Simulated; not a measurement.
## Where the states of ZrCl2 lie

```
Zr Cl
1.0
     1.69100    0.97630    6.46000
    -1.69100    0.97630    6.46000
     0.00000   -1.95260    6.46000
Zr Cl
1 2
Direct
  0.00000 0.00000 0.00000
  0.57900 0.57900 0.57900
  0.75400 0.75400 0.75400
```

Conventional cell: a = 3.382 Å, b = 3.382 Å, c = 19.380 Å, α = 90.00°, β = 90.00°, γ = 120.00°. Zr (atom 1) has 6 Cl at 2.58 to 2.59 Å as nearest neighbours. Around Cl (atom 2) lie 3 Zr at 2.59 Å. Cl (atom 3) has 3 Zr at 2.58 Å as nearest neighbours.

The cell is COD entry 1530902, as deposited and not checked against the literature; nothing was relaxed.

Theory: DFT, PBE, all-electron LAPW, scalar-relativistic.

The runs use a Γ-centred 9×9×9 k mesh, Fermi–Dirac smearing of 0.01 eV, basis error target 1 meV/atom, no spin polarisation.

States per eV and cell, averaged over 0.6 eV, from -7.6 to 1.8 eV, with energies (bin centres) from the valence-band top; empty bins are left out. The partial columns, the largest 3 alone, are projections on Löwdin-orthogonalised atomic shells (those that the program's projection atoms carry: the occupied ones and, for some elements, an empty d or f shell; other empty shells have no column), summed over atoms of an element. Weights on diffuse s and p shells depend on that basis and aren't pure angular character.

```tsv
E (eV)	total	Cl 3p	Zr 4d	Zr 5s
-7.4	1.13	0.89	0.14	0.07
-6.8	4.18	3.38	0.56	0.14
-6.2	3.43	2.82	0.38	0.09
-5.6	3.76	3.24	0.42	0.03
-5.0	5.67	5.14	0.41	0.01
-4.4	1.84	1.67	0.14	0.00
-1.4	0.06	0.01	0.04	0.00
-0.8	2.86	0.28	2.36	0.10
-0.2	0.42	0.03	0.36	0.00
1.0	0.92	0.17	0.69	0.01
1.6	1.57	0.24	1.22	0.01
```

(1) Which of the resolved shells contributes most in the top eV of the valence band?

(2) Where is the centre of the filled Zr 4d states between -14 eV and the top of the filled states?

## Answers

(1) Zr 4d, with 83 % of all states there; Cl 3p follows with 9 %.

(2) -2.94 eV from the valence-band top.

Cost: the run behind this (3 atoms in its input) took 2.3 min (wall time) on one thread (processor not recorded). The program was a development build.
